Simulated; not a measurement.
Take a crystal in which S has been replaced by Te on all its sites, with the cell rescaled by a rough guess (in some cases also distorted within its space group) and nothing relaxed:

```
Sn Pb Te
1.0
     2.36647    1.36628    7.29197
    -2.36647    1.36628    7.29197
     0.00000   -2.73256    7.29197
Sn Pb Te
1 1 2
Direct
  0.50000 0.50000 0.50000
  0.00000 0.00000 0.00000
  0.26440 0.26440 0.26440
  0.73560 0.73560 0.73560
```

Method: DFT PBEsol, scalar-relativistic, plane waves, PAW.

Plane waves to 420 eV, a k mesh through Γ of 9×9×9 on the computed 4-atom cell and Gaussian smearing (0.02 eV); no spin polarisation.

Question: Will this cell want to expand or contract, and how hard?

Answer: The pressure is -1.9 GPa (positive in compression), so the cell would contract.

Question: Is it a metal on this mesh?

Answer: No: the gap is 0.53 eV, the least direct gap 0.60 eV.

Question: What is its energy against the elements in their standard states?

Answer: -0.139 eV/atom at this unrelaxed geometry, with the elements in the same functional.

Spin-orbit coupling is left out, which matters for the bands of heavy elements. An odd mesh misses points on the zone edge, so a gap read on it can be too wide.

Cost: 4 timed runs behind this took 1.5 to 51 s of wall time each, on 1 to 4 threads (processor not recorded). Of these: PBEsol single point, 51 s on one thread. Launch command of the longest: `dft run input.yaml --threads 1 --pin off --max-ram 1331MiB --backend cpu --events-out ev --progress --plain --runs-dir out`. The program was a development build.
